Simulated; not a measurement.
# AgI: pressure against volume

One table from this session's results is given with a row withheld; the runs are named, their logs left out.

Computed with an electronic-structure code (DFT PBEsol, scalar-relativistic, unless a step's input says otherwise).

### The system as given

Symmetry: Fm-3m, No. 225, cubic system. Conventional cell: a = 6.067 Å, b = 6.067 Å, c = 6.067 Å, α = 90.00°, β = 90.00°, γ = 90.00°. Ag (site symmetry m-3m) has 6 I at 3.03 Å as nearest neighbours. I (site symmetry m-3m) is surrounded by 6 Ag at 3.03 Å.

Structure file:

```xyz
2
Lattice="0.0000 3.0335 3.0335 3.0335 0.0000 3.0335 3.0335 3.0335 0.0000" Properties=species:S:1:pos:R:3 pbc="T T T"
Ag    0.0000    0.0000    0.0000
I     3.0335    3.0335    3.0335
```

Atoms are numbered in the order of the input: Ag1, I2.

The first run:

The input, input.yaml:

```yaml
crystal:
  lattice:
    - [0.0, 2.992501731, 2.992501731]
    - [2.992501731, 0.0, 2.992501731]
    - [2.992501731, 2.992501731, 0.0]
  atoms:
    - { symbol: Ag, position: [0.0, 0.0, 0.0] }
    - { symbol: I, position: [0.5, 0.5, 0.5] }
kpoints:
  mp_grid: { grid: [8, 8, 8] }
  band_path:
    path:
      - [0.0, 0.0, 0.0]
      - [0.5, 0.0, 0.5]
      - [0.625, 0.25, 0.625]
      - [0.375, 0.375, 0.75]
      - [0.0, 0.0, 0.0]
      - [0.5, 0.5, 0.5]
      - [0.5, 0.25, 0.75]
      - [0.5, 0.0, 0.5]
    npoints: 5
scf:
  occupations: { method: fermi_dirac, width: 0.01 }
hamiltonian:
  xc: pbesol
  pseudopotentials: { kind: all_electron, lapw: { basis_error: 0.00025 } }
output:
  forces: true
  stress: true
  eigenvalues: true
```

Launch:

```
$ dft run input.yaml --threads 1 --pin off --max-ram 3072MiB --backend cpu --events-out ev --progress --plain --runs-dir out
```

Among the steps run: Volume × 0.96, LAPW; Volume × 0.96, PAW; Volume × 0.96, crystal datasets; Volume × 0.99, LAPW; Volume × 0.99, PAW; Volume × 0.99, crystal datasets; Volume × 1.02, LAPW; Volume × 1.02, PAW; Volume × 1.02, crystal datasets; Volume × 1.06, LAPW; Volume × 1.06, PAW; Volume × 1.06, crystal datasets.

One table of the session follows, with a row left open; its other results are not shown here.

| method | volume (Å³/atom) | pressure (GPa) | gap on the k mesh (eV) |
| --- | --- | --- | --- |
| LAPW | 26.798 | 0.02 | 0.38 |
| LAPW | 27.635 | -1.31 | 0.47 |
| LAPW | 28.473 | -2.40 | 0.55 |
| LAPW | 29.590 | -3.54 | 0.65 |
| PAW | 26.798 | 0.01 | 0.38 |
| PAW | 27.635 | -1.32 | 0.47 |
| PAW | 28.473 | ? | ? |
| PAW | 29.590 | -3.55 | 0.65 |
| crystal datasets | 26.798 | 0.02 | 0.38 |
| crystal datasets | 27.635 | -1.31 | 0.47 |
| crystal datasets | 28.473 | -2.40 | 0.55 |
| crystal datasets | 29.590 | -3.54 | 0.65 |

Q: Estimate the row for PAW, 28.473 from the others.

**Answer.** pressure (GPa): -2.41; gap on the k mesh (eV): 0.55. In the column «pressure (GPa)» it lies between crystal datasets, 29.590 (-3.54) and LAPW, 28.473 (-2.40).

To keep in mind: Warnings in the runs' records: gradients without spin orbit, crystal datasets made.

Cost: 12 timed runs behind this (inputs of 2 atoms) needed 3.8 to 16 s of wall time each (median 5.3 s), on one thread of Arm Neoverse V2. The hosts were shared, so the times are rough. The program was a development build.
